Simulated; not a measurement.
## How much do the gradients of TiTlPS5 depend on the method?

Cell: a Materials Project structure (computed, not necessarily an observed phase), atoms as given.

Space group P-1 (No. 2); a = 6.7469, b = 7.1173, c = 9.4070 Å, α = 106.78°, β = 99.72°, γ = 91.61°.

```csv
site,Wyckoff,site symmetry,x,y,z
Ti,2i,1,0.5031,0.2770,0.0005
Tl,2i,1,0.7273,0.6923,0.4420
P,2i,1,0.2838,0.8941,0.7328
S7,2i,1,0.1746,0.6925,0.8264
S8,2i,1,0.3453,0.5427,0.1254
S9,2i,1,0.4102,0.0612,0.1693
S11,2i,1,0.1774,0.1617,0.8303
S12,2i,1,0.7727,0.1900,0.4918
```

One atom of each set is listed.

First run. Computed with an electronic-structure code: DFT, PBE, plane waves and PAW, scalar-relativistic, 420 eV cutoff, Γ-centred 4×4×3 k-points, Fermi–Dirac smearing 0.02 eV.

```csv
site,V_zz (10²¹ V/m²),η
Ti,-2.25,0.57
Tl,-4.51,0.94
P,-2.23,0.56
S7,15.21,0.25
S8,3.07,0.46
S9,13.82,0.17
S11,15.08,0.25
S12,16.90,0.08
```

Second run. The same atoms and settings, except that spin–orbit coupling is included (fully relativistic PAW files).

Q: Given the first result, estimate the second.

A: 

| site | V_zz | η | change of V_zz |
| --- | --- | --- | --- |
| Ti | -2.25 | 0.57 | 0.00 |
| Tl | -4.79 | 0.94 | -0.28 |
| P | -2.23 | 0.56 | 0.00 |
| S7 | 15.18 | 0.25 | -0.03 |
| S8 | 3.13 | 0.46 | +0.06 |
| S9 | 13.83 | 0.17 | +0.01 |
| S11 | 15.02 | 0.24 | -0.06 |
| S12 | 16.79 | 0.09 | -0.11 |

The largest change of V_zz is on Tl, from -4.51 to -4.79. In per cent, |V_zz| changes by 0 on Ti, +6 on Tl, 0 on P, -1 to +2 on S (all sites that start above 0.5).

Run times: of two timed runs behind this (inputs of 16 atoms), the shorter took 3.1 min of wall time and the longer 26 min, on one thread of Arm Neoverse N1. Launch command: `dft run input.yaml --threads 1 --pin off --max-ram 3072MiB --backend cpu --events-out ev --progress --plain --runs-dir out`. The hosts were shared with other jobs. The program was a development build.
